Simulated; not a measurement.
**Notes on LaCuSi**

```
La Cu Si
1.0
     4.28154    0.00000    0.00000
    -2.14077    3.70792    0.00000
     0.00000    0.00000    8.18562
La Cu Si
2 2 2
Direct
  0.00000 0.00000 0.00000
  0.00000 0.00000 0.50000
  0.33330 0.66670 0.25000
  0.66660 0.33330 0.75000
  0.33330 0.66670 0.75000
  0.66660 0.33330 0.25000
```

The numbers come from plane-wave PAW DFT: PBE, no spin polarisation, 420 eV, 7×7×3 Γ-centred k points, cold occupations (width 0.0119 eV). Nothing was relaxed.

Task: Give the Bader charges.

Result: Bader charges in e: La +1.45, Si -1.00, Cu -0.46. In the mean La gives up most and Si takes most.

Task: Is it stable against the elements?

Result: -0.62 eV an atom against the elements' usual phases (free molecules for gases, crystals otherwise, with no correction for O₂ or N₂), so it is bound against them; other compounds may still compete. Relaxing would lower it.

Task: What happens at the Fermi level?

Result: It is a metal, with about 2.1 states/eV a cell as the mean within 0.25 eV of the Fermi level, mostly La d (62 %) and Si p (16 %).

Task: What does the stress say?

Result: The pressure is -0.6 GPa (compression positive), so with the atoms held at these fractions the cell would first shrink.

Origin: a database entry at a rescaled volume. Caveats: f levels without a U or exact exchange are poorly placed.

The run behind this (6 atoms in its input) took 70 s (wall time) on one thread (processor not recorded). The program was a development build.
